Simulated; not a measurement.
**Charge transition levels of the O on the N site in GaN, term by term**

Level of theory: DFT LDA, scalar-relativistic, plane waves, PAW. Run with 420 eV cutoff, 2×2×2 k-mesh, shifted by half a step, Gaussian smearing of 0.01 eV, collinear spin in charge 0 alone.

Host crystal, relaxed:

```xyz
4
Lattice="3.1518 0.0000 0.0000 -1.5759 2.7295 0.0000 0.0000 0.0000 5.1385" Properties=species:S:1:pos:R:3 pbc="T T T"
Ga    1.5759    0.9098    2.5656
Ga    0.0000    1.8197    5.1349
N     1.5759    0.9098    4.4998
N     0.0000    1.8197    1.9305
```

The O on the N site was set at (0.667, 0.333, 0.876) of the host cell, in a supercell of 36 sites (398 Å³), relaxed at fixed cell in each charge q, from a start with the atoms near it displaced at random. The host's Kohn–Sham gap is 2.13 eV and its static dielectric constant 10.0 (mean). For each charge: the supercell's free energy over the neutral one with q electrons exchanged at the valence band top, F(q) − F(0) + qE_v; the image-charge term; and the term that aligns the potential far from the defect with the host's.

```csv
q,F(q) − F(0) + qE_v (eV),image charge (eV),alignment (eV)
+1,-3.125,0.279,-0.047
0,0.000,0.000,0.000
```

Add the terms and find the levels between neighbouring charges, ε(q/q′) = [A(q′) − A(q)]/(q − q′), with and without the two corrections.

A(q): -2.893 eV for +1, 0.000 eV for 0.
```csv
level,corrected (eV over E_v),uncorrected (eV)
(+1/0),2.89,3.12
```

As a check, a point charge in a simple cubic cell of this volume has q²αe²/(2εL) = 0.277 q² eV (e² = 14.40 eV Å, α = 2.837, L = 7.35 Å); the shape of the real cell and the anisotropy of ε can change it somewhat. The term grows as q², so it pushes donor levels down and acceptor levels up.

Which of these charges is lowest with the Fermi level at the valence band top, at mid-gap and at the conduction band bottom?

The line A(q) + qE_F that lies lowest gives the charge: +1 at E_F = 0.00 eV, +1 at E_F = 1.06 eV, +1 at E_F = 2.13 eV. (+1/0) falls outside this Kohn–Sham gap, so the change of charge isn't reached within it; the real gap is usually wider and may hold a localised level, while a level that comes from a carrier in the host's bands only marks the band edge and moves with it. In charge 0 the cell has partly filled levels, from a carrier spread over the host's bands, a defect level that the small cell broadens into a band, or a degenerate defect level, so the levels beside it are doubtful. In charge 0 the extra carrier may sit in the host's bands, sampled away from their edge; a term of -0.76 eV would put the level beside it at that edge (it also undoes corrections that don't apply to a spread carrier) and isn't included above. Charges beyond those computed could lie lower near the band edges.

Cost: 3 runs of about 30 core-minutes in all, on AMD EPYC (Zen 3) (shared hosts).